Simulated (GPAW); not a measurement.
# MgSe (Fm-3m) in GPAW: a series of runs, part 2 of 2

GPAW 26.7.0. The steps go on from the part before.

### Step 3. Band structure, LDA

The input, run.py:

```python
from ase import Atoms
from ase.dft.bandgap import bandgap
from ase.io import write
from ase.units import GPa
from gpaw import GPAW, PW

atoms = Atoms(['Se', 'Mg'],
              cell=[[0.0, 2.7255, 2.7255],
                    [2.7255, 0.0, 2.7255],
                    [2.7255, 2.7255, 0.0]],
              scaled_positions=[[0.5, 0.5, 0.5],
                                [0.0, 0.0, 0.0]],
              pbc=True)

calc = GPAW(mode=PW(800),
            xc='LDA',
            kpts={'size': (8, 8, 8), 'gamma': True},
            occupations={'name': 'fermi-dirac', 'width': 0.05},
            nbands=16,
            convergence={'density': 1e-05, 'energy': 1e-05},
            maxiter=150,
            txt='gpaw.txt')
atoms.calc = calc
energy = atoms.get_potential_energy()
forces = atoms.get_forces()
stress = atoms.get_stress()
calc.write('gs.gpw')
write('result.traj', atoms)
print(f'Energy: {energy:.6f} eV')
print('Forces (eV/A):')
print(forces.round(4))
print('Stress (GPa):', (stress / GPa).round(3))
print('Fermi level:', round(calc.get_fermi_level(), 4), 'eV')
print(f'Gap: {bandgap(calc)[0]:.4f} eV, direct: {bandgap(calc, direct=True)[0]:.4f} eV')

path = atoms.cell.bandpath('GXWKGLUWLK,UX', npoints=60, eps=1e-4)
bs_calc = calc.fixed_density(kpts=path, symmetry='off', nbands=27,
                             convergence={'bands': 'CBM+6.0', 'eigenstates': 1e-6}, txt='bands.txt')
bs = bs_calc.band_structure()
bs.write('bs.json')
print(f'Gap on the path: {bandgap(bs_calc)[0]:.4f} eV')
```

Potentials or basis: the program's PAW data sets (release 1.2.1) made for this functional, pw.

Run with:

```bash
$ OMP_NUM_THREADS=1 python run.py
```

gpaw.txt:

```text
__  _  _
 | _ |_)|_||  |
 |__||  | ||/\| - 26.7.0

Input parameters:
  mode=PW(ecut=800.0),
  convergence={'density': 1e-05, 'energy': 1e-05},
  kpts=MonkhorstPack(size=(8, 8, 8), gamma=True),
  maxiter=150,
  nbands=16,
  occupations=Occupations(name='fermi-dirac', width=0.05),
  xc=XC(name='LDA')

Diagonalizing LCAO Hamiltonian
Converting LCAO to pw mode

                Se

       Mg

Atoms  # Å, Bohr magnetons
|   | symbol |        x |        y |        z |    initial magnetic moments |
|---|--------|----------|----------|----------|-----------------------------|
| 0 |     Se | 2.725500 | 2.725500 | 2.725500 | ( 0.0000,  0.0000,  0.0000) |
| 1 |     Mg | 0.000000 | 0.000000 | 0.000000 | ( 0.0000,  0.0000,  0.0000) |

Unit cell  # Å
| periodic |        x |        y |        z |  lengths |    angles |
|----------|----------|----------|----------|----------|-----------|
|      yes | 0.000000 | 2.725500 | 2.725500 | 3.854439 | 60.000000 |
|      yes | 2.725500 | 0.000000 | 2.725500 | 3.854439 | 60.000000 |
|      yes | 2.725500 | 2.725500 | 0.000000 | 3.854439 | 60.000000 |

Number of symmetries: 48
Symmetry operations  # r_c * U_cc + t_c -> r_c
|    | kind |            matrix            |
|----|------|------------------------------|
|  0 |  σ   |  1, 0, 0,  1, 0,-1,  1,-1, 0 |
|  1 |  C2  |  1, 0, 0,  1,-1, 0,  1, 0,-1 |
|  2 |  E   |  1, 0, 0,  0, 1, 0,  0, 0, 1 |
|  3 |  σ   |  1, 0, 0,  0, 0, 1,  0, 1, 0 |
|  4 |  C4  |  1, 0,-1,  1, 0, 0,  1,-1, 0 |
|  5 |  S6  |  1, 0,-1,  1,-1, 0,  1, 0, 0 |
|  6 |  σ   |  1, 0,-1,  0, 1,-1,  0, 0,-1 |
|  7 |  C3  |  1, 0,-1,  0, 0,-1,  0, 1,-1 |
|  8 |  S6  |  1,-1, 0,  1, 0, 0,  1, 0,-1 |
|  9 |  C4  |  1,-1, 0,  1, 0,-1,  1, 0, 0 |
| 10 |  C3  |  1,-1, 0,  0,-1, 1,  0,-1, 0 |
| 11 |  σ   |  1,-1, 0,  0,-1, 0,  0,-1, 1 |
| 12 |  σ   |  0, 1, 0,  1, 0, 0,  0, 0, 1 |
| 13 |  C4  |  0, 1, 0,  0, 1,-1, -1, 1, 0 |
| 14 |  C3  |  0, 1, 0,  0, 0, 1,  1, 0, 0 |
| 15 |  S6  |  0, 1, 0, -1, 1, 0,  0, 1,-1 |
| 16 |  C2  |  0, 1,-1,  1, 0,-1,  0, 0,-1 |
| 17 |  σ   |  0, 1,-1,  0, 1, 0, -1, 1, 0 |
| 18 |  S4  |  0, 1,-1,  0, 0,-1,  1, 0,-1 |
| 19 |  C4  |  0, 1,-1, -1, 1, 0,  0, 1, 0 |
| 20 |  C3  |  0, 0, 1,  1, 0, 0,  0, 1, 0 |
| 21 |  σ   |  0, 0, 1,  0, 1, 0,  1, 0, 0 |
| 22 |  S6  |  0, 0, 1,  0,-1, 1, -1, 0, 1 |
| 23 |  C4  |  0, 0, 1, -1, 0, 1,  0,-1, 1 |
| 24 |  S4  |  0, 0,-1,  1, 0,-1,  0, 1,-1 |
| 25 |  C3  |  0, 0,-1,  0, 1,-1,  1, 0,-1 |
| 26 |  C2  |  0, 0,-1,  0,-1, 0, -1, 0, 0 |
| 27 |  S6  |  0, 0,-1, -1, 0, 0,  0,-1, 0 |
| 28 |  S4  |  0,-1, 1,  1,-1, 0,  0,-1, 0 |
| 29 |  C4  |  0,-1, 1,  0, 0, 1, -1, 0, 1 |
| 30 |  C2  |  0,-1, 1,  0,-1, 0,  1,-1, 0 |
| 31 |  σ   |  0,-1, 1, -1, 0, 1,  0, 0, 1 |
| 32 |  C3  |  0,-1, 0,  1,-1, 0,  0,-1, 1 |
| 33 |  S6  |  0,-1, 0,  0, 0,-1, -1, 0, 0 |
| 34 |  S4  |  0,-1, 0,  0,-1, 1,  1,-1, 0 |
| 35 |  C2  |  0,-1, 0, -1, 0, 0,  0, 0,-1 |
| 36 |  C2  | -1, 1, 0,  0, 1, 0,  0, 1,-1 |
| 37 |  S6  | -1, 1, 0,  0, 1,-1,  0, 1, 0 |
| 38 |  S4  | -1, 1, 0, -1, 0, 1, -1, 0, 0 |
| 39 |  C3  | -1, 1, 0, -1, 0, 0, -1, 0, 1 |
| 40 |  S6  | -1, 0, 1,  0, 0, 1,  0,-1, 1 |
| 41 |  C2  | -1, 0, 1,  0,-1, 1,  0, 0, 1 |
| 42 |  C3  | -1, 0, 1, -1, 1, 0, -1, 0, 0 |
| 43 |  S4  | -1, 0, 1, -1, 0, 0, -1, 1, 0 |
| 44 |  C2  | -1, 0, 0,  0, 0,-1,  0,-1, 0 |
| 45 |  i   | -1, 0, 0,  0,-1, 0,  0, 0,-1 |
| 46 |  σ   | -1, 0, 0, -1, 1, 0, -1, 0, 1 |
| 47 |  C2  | -1, 0, 0, -1, 0, 1, -1, 1, 0 |

BZ-sampling:
  Number of BZ points: 512
  Number of IBZ points: 29

  Monkhorst-Pack size: [8, 8, 8]
  Monkhorst-Pack shift: [0.0625, 0.0625, 0.0625]

K-points  # in reciprocal-cell coordinates
|     |                                coordinates |     weight |
|-----|--------------------------------------------|------------|
|   0 | (  0.00000000,   0.00000000,   0.00000000) | 0.00195312 |
|   1 | (  0.12500000,   0.12500000,   0.00000000) | 0.01171875 |
|   2 | (  0.12500000,   0.12500000,   0.12500000) | 0.01562500 |
|   3 | (  0.25000000,   0.12500000,   0.12500000) | 0.02343750 |
|   4 | (  0.25000000,   0.25000000,   0.00000000) | 0.01171875 |
|   5 | (  0.25000000,   0.25000000,   0.12500000) | 0.04687500 |
|   6 | (  0.25000000,   0.25000000,   0.25000000) | 0.01562500 |
|   7 | (  0.37500000,   0.25000000,  -0.37500000) | 0.04687500 |
|   8 | (  0.37500000,   0.25000000,   0.12500000) | 0.04687500 |
|   9 | (  0.37500000,   0.25000000,   0.25000000) | 0.04687500 |
| ... |                                            |            |
|  28 | (  0.50000000,   0.50000000,   0.50000000) | 0.00781250 |

Plane wave coefficients: 2120
Cutoff: 800.0 eV

Spin-components: 1 (collinear spins)
Bands:           16
Projectors:      10
Spin-degeneracy: 2
Datatype:        complex128

Parallelization:
  kpt:    1
  domain: 1
  band:   1

Density:
  Valence electrons: 16.0
  Components: 1
  Grid points: [27 27 27]
  Charge: 0.0  # |e|

Potential:
  Grid points: [27 27 27]

species:
  Se:
    name:    Selenium
    Z:       34.0
    valence: 6
    core:    28
    charge:  0.0  # [|e|]
    compensation charges:
      type: gauss
      rc: 0.27  # [Å]
      lmax: 2
    cutoffs:
      filter: 1.77  # [Å]
      core: 2.67  # [Å]
    projectors
    | kind |    occ | energy [eV] | rcut [Å] |
    |------|--------|-------------|----------|
    |   4s |  2.000 |     -17.472 |    0.847 |
    |   4p |  4.000 |      -6.656 |    1.005 |
    |    s |        |       9.739 |    0.847 |
    |    p |        |      20.555 |    1.005 |
    |    d |        |       0.000 |    0.847 |

    Using partial waves for Se as LCAO basis

  Mg:
    name:    Magnesium
    Z:       12.0
    valence: 10
    core:    2
    charge:  0.0  # [|e|]
    compensation charges:
      type: gauss
      rc: 0.33  # [Å]
      lmax: 2
    cutoffs:
      filter: 1.86  # [Å]
      core: 0.54  # [Å]
    projectors
    | kind |    occ | energy [eV] | rcut [Å] |
    |------|--------|-------------|----------|
    |   2s |  2.000 |     -79.291 |    1.090 |
    |   3s |  2.000 |      -4.782 |    1.090 |
    |   2p |  6.000 |     -46.725 |    1.085 |
    |   3p |  0.000 |      -1.374 |    1.085 |
    |    d |        |       0.000 |    1.037 |

    Using partial waves for Mg as LCAO basis

Reference energy: -71444.403657  # eV

eigensolver:
  PPCG
  Converge bands: occupied
  niter=2

density mixing:
  MSR1-Mixer
  Pratt-step length: 0.05
  Maximum mixing coefficient: 0.75
  Old densities: 10
  SVD Regularization: 0.005
  Good broyden scale: 1.0
  Trust region scale: 1.0
  Backstep threshold: 4.0
  History deletion threshold: 6.0
  Fourier metric: weight=20.0, sigma=0.015

occupation numbers:
  Fermi-Dirac:
    width: 0.0500  # eV

poisson solver:
  ecut: 6400.0  # eV

xc functional:
  name: None

convergence criteria:
- Maximum integral of absolute [dens]ity change: 1e-05 electrons / valence electron
- Maximum [total energy] change in last 3 cyles: 1e-05 eV / valence electron
- Maximum integral of absolute [eigenst]ate change: 4e-08 eV^2 / valence electron
maximum number of iterations: 150

SCF iterations
|iter     | |      energy | eigst |  dens |
|---------|-|-------------|-------|-------|
|iter:   1| |   -8.910076 | -0.07 |       |
|iter:   2| |   -8.860043 | -2.43 | -1.18 |
|iter:   3| |   -8.638554 | -2.14 | -1.22 |
|iter:   4| |   -8.637558 | -3.63 | -1.84 |
|iter:   5| |   -8.637582 | -4.77 | -2.29 |
|iter:   6| |   -8.637583c| -6.25 | -3.45 |
|iter:   7| |   -8.637583c| -7.32 | -3.97 |
|iter:   8| |   -8.637583c| -8.53c| -4.91 |
|iter:   9| |   -8.637583c| -8.80c| -5.67c|

Converged in 9 steps
Energy contributions relative to reference atoms: (reference = -71444.403657)

Energy contributions:
  Kinetic:           9.409476
  Coulomb:          -7.895817
  Zero:             -0.073846
  External:          0.000000
  Xc:              -10.077396
  Entropy:          -0.000000
  Spinorbit:         0.000000
  ----------------------------
  Free energy:      -8.637583
  Extrapolated:     -8.637583

dipole moment: (-7.887034, -7.887034, -7.887034)  # |e|*Ang

Fermi level: 5.555
Eigenvalues  # (at kpt = [0.000, 0.000, 0.000])
| band index |      eig [eV] | occ [0-2] |
|------------|---------------|-----------|
|          0 |       -70.034 |     2.000 |
|          1 |       -37.481 |     2.000 |
|          2 |       -37.481 |     2.000 |
|          3 |       -37.481 |     2.000 |
|          4 |        -8.280 |     2.000 |
|          5 |         4.703 |     2.000 |
[... 8 lines left out ...]
|         14 |        15.795 |     0.000 |
|         15 |        15.795 |     0.000 |

Gap: 1.661 eV
Transition (v -> c):
  (s=0, k=0, n=7, [0.00, 0.00, 0.00]) -> (s=0, k=24, n=8, [0.50, 0.50, 0.00])
Direct/indirect transitions are different
Direct gap: 2.391 eV
Transition at: (s=0, k=0, n=7, [0.00, 0.00, 0.00])

Forces  # eV/Ang
|        x |        y |        z |
|----------|----------|----------|
|  0.00000 | -0.00000 | -0.00000 |  # Se   0
| -0.00000 | -0.00000 | -0.00000 |  # Mg   1

Stress tensor  # eV/Ang^3
|        x |        y |        z |
|----------|----------|----------|
| 0.012944 | 0.000000 | 0.000000 |
| 0.000000 | 0.012944 | 0.000000 |
| 0.000000 | 0.000000 | 0.012944 |

# Writing to gs.gpw (mode='')
```

What came out:

```
Free energy             : -8.6376 eV
Pressure                : -2.1 GPa
Band gap on the k mesh  : 1.66 eV, indirect (least direct gap 2.39 eV)
Band gap along the path : 1.66 eV, indirect (least direct gap 2.39 eV)
```

Levels at the corners of the path, in eV from the valence-band top:
```csv
point,band 4,band 5,band 6,band 7,band 8,band 9,band 10,band 11,band 12
Γ,-42.18,-12.98,0.00,0.00,0.00,2.39,7.39,7.39,7.39
X,-42.19,-11.55,-4.28,-1.79,-1.79,1.66,3.91,11.59,12.02
W,-42.19,-11.51,-3.33,-3.33,-2.59,4.44,6.86,7.52,7.52
K,-42.18,-11.55,-3.79,-3.36,-1.44,2.92,6.22,8.85,9.77
Γ,-42.18,-12.98,0.00,0.00,0.00,2.39,7.39,7.39,7.39
L,-42.18,-11.86,-4.98,-0.58,-0.58,3.71,6.02,6.02,8.47
U,-42.18,-11.55,-3.79,-3.36,-1.44,2.92,6.22,8.85,9.77
W,-42.19,-11.51,-3.33,-3.33,-2.59,4.44,6.86,7.52,7.52
L,-42.18,-11.86,-4.98,-0.58,-0.58,3.71,6.02,6.02,8.47
K,-42.18,-11.55,-3.79,-3.36,-1.44,2.92,6.22,8.85,9.77
U,-42.18,-11.55,-3.79,-3.36,-1.44,2.92,6.22,8.85,9.77
X,-42.19,-11.55,-4.28,-1.79,-1.79,1.66,3.91,11.59,12.02
```
